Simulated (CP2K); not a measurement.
Runs of CP2K 2026.2 on WC (Qusongite). Symmetry: P-6m2, No. 187, hexagonal system. The conventional cell has a = 2.907 Å, b = 2.907 Å, c = 2.837 Å, α = 90.00°, β = 90.00°, γ = 120.00°. Around W (site symmetry -6m2) lie 6 C at 2.20 Å. Around C (site symmetry -6m2) lie 6 W at 2.20 Å. 

```csv
level,potentials or basis,smearing,EPS_DEFAULT,NGRIDS,points a segment of the path (NPOINTS),bands added on the path,CUTOFF of the grids,gap on the mesh (eV),pressure (GPa)
PBEsol,"POTENTIAL_UZH W GTH-PBE-q14, C GTH-PBE-q4; TZVP-MOLOPT-PBE-GTH basis",fermi-dirac 0.1 eV,1.0E-9,5,8,2,450 Ry,none,(a)
PBE,"POTENTIAL_UZH W GTH-PBE-q14, C GTH-PBE-q4; TZVP-MOLOPT-PBE-GTH basis",fermi-dirac 0.05 eV,1.0E-10,5,10,4,450 Ry,none,2.7
LDA,"GTH_POTENTIALS W GTH-PADE-q14, C GTH-PADE-q4; TZVP-MOLOPT-PBE-GTH basis",fermi-dirac 0.0259 eV,1.0E-10,5,10,4,450 Ry,none,-37.5
PBE,"POTENTIAL_UZH W GTH-PBE-q14, C GTH-PBE-q4; TZVP-MOLOPT-PBE-GTH basis",fermi-dirac 0.1 eV,1.0E-9,4,8,2,450 Ry,none,2.7
TB-mBJ,"POTENTIAL_UZH W GTH-PBE-q14, C GTH-PBE-q4; TZVP-MOLOPT-PBE-GTH basis",fermi-dirac 0.05 eV,1.0E-10,5,8,4,675 Ry,none,-
r2SCAN,"POTENTIAL_UZH W GTH-SCAN-q14, C GTH-SCAN-q4; TZVP-MOLOPT-SCAN-GTH basis",fermi-dirac 0.1 eV,1.0E-9,5,8,2,675 Ry,none,-3.4
```

Alike in all rows: task band structure; no spin polarisation; cell as given; k mesh 10 × 10 × 9.

Question: Estimate the missing entries.

Answer: (a) -4.0.

Caveats: spin-orbit coupling is left out, which moves the levels of the heavy elements; the basis of atomic orbitals isn't converged, which shifts pressures, moduli and gaps; the potentials were made for another functional, which shifts forces and pressure (some runs); the pressure on the cell as given is tens of GPa (some runs); this is a model potential without an energy functional, so only levels have meaning (some runs).

A k mesh can miss the band edges, and the runs leave out spin-orbit coupling on W.

A gap of «none» marks a metal or a gap under the smearing width.

Wall-clock times with 2 atoms in the input: PBEsol band structure, 74 s; PBE band structure (2 runs), 78 to 94 s each; LDA band structure, 91 s; r2SCAN band structure, 2.1 min; TB-mBJ band structure, 6.7 min. They ran on 2 threads of Arm Neoverse V1. Launch command: `OMP_NUM_THREADS=2 cp2k.psmp -i wc_bands.inp -o wc_bands.out`. Each time covers all that its run computed. The hosts were shared with other jobs.
